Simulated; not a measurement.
The system is TiPd.

```xyz
2
Lattice="3.1800 0.0000 0.0000 0.0000 3.1800 0.0000 0.0000 0.0000 3.1800" Properties=species:S:1:pos:R:3 pbc="T T T"
Pd    0.0000    0.0000    0.0000
Ti    1.5900    1.5900    1.5900
```

* Program: an electronic-structure code
* Task: single point
* Functional: PBEsol
* Potentials or basis: built-in PAW
* Cutoff: 420 eV (not typed: the program's choice for these potentials)
* k mesh: 8 × 8 × 8
* Occupations: fermi-dirac, width 0.05 eV
* Spin: no spin polarisation

On this cell: pressure -6.8 GPa; largest force zero by symmetry; band gap on the k mesh none (metal or under the smearing width).

The same run follows on a disturbed copy (atoms moved at random, drawn with an rms of 0.05 Å):

```
CELL_PARAMETERS angstrom
3.18000 0.00000 0.00000
0.00000 3.18000 0.00000
0.00000 0.00000 3.18000
ATOMIC_POSITIONS crystal
Pd 0.98753 0.00347 0.00229
Ti 0.51128 0.49984 0.50092
```

Question: What does the disturbed cell give?

Answer: The energy (extrapolated to zero smearing) moves by +4.0 meV/atom; pressure -6.6 GPa; largest force 0.210 eV/Å; band gap on the k mesh none (metal or under the smearing width).

Forces in eV/Å, atoms in the order of the input:
```
Pd   0.207 -0.032 -0.012
Ti  -0.207  0.032  0.012
```

Stress tensor (GPa, compression positive):
```
-6.70 -0.03 -0.01
-0.03 -6.56  0.00
-0.01  0.00 -6.56
```

Caveats: the PAW data sets come from PBE, with cores solved anew for the run's functional, which leaves a small shift of forces and pressure.

Timing: of two timed runs behind this (PBEsol single point; inputs of 2 atoms), the shorter took 3.5 s of wall time and the longer 18 s, on one thread of Intel Xeon at 2.3 GHz. Launch command: `dft run input.yaml --threads 1 --pin off --max-ram 3584MiB --backend cpu --events-out ev --progress --plain --runs-dir out`. The hosts were shared with other jobs. The program was a development build.
